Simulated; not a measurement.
**Could TePb exist in this structure?**

Plane-wave DFT with scalar-relativistic PAW potentials. The crystal relaxes under PBE to Fm-3m with a = 6.572 Å, 35.48 Å³/atom. No spin polarisation.

```yaml
crystal:
  lattice:
    - [0.00000, 3.28605, 3.28605]
    - [3.28605, 0.00000, 3.28605]
    - [3.28605, 3.28605, 0.00000]
  atoms:
    - { symbol: Te, position: [0.50000, 0.50000, 0.50000] }
    - { symbol: Pb, position: [0.00000, 0.00000, 0.00000] }
```

Task: Test it against the elements, against displacements at the zone centre and against strain.

Result:
- Energy over the elements: -0.408 eV/atom (PBE, standard states in the same functional, gases uncorrected)
- Optical modes at Γ: all 3 real, at 20 cm⁻¹ (PBE, without the LO-TO term)
- Least eigenvalue of the elastic tensor: 14 GPa (PBE)

It passes all three tests. So it is a local minimum against everything tried and bound against the elements. Modes at other wave vectors, other structures and decomposition into other compounds weren't tested here.

Spin–orbit coupling is left out, which can shift energies with elements as heavy as these.

Timing: 5 timed runs behind this took 3.5 s to 5.3 min of wall time each (median 12 s), on one thread of Arm Neoverse V1 or Intel Xeon 6975P-C (Granite Rapids), where recorded. Of these: PBE cell relaxation (2 atoms), 12 s; PBE phonon run, 5.3 min. Each time covers all that its run computed. Some hosts were shared with other jobs. The program was a development build.
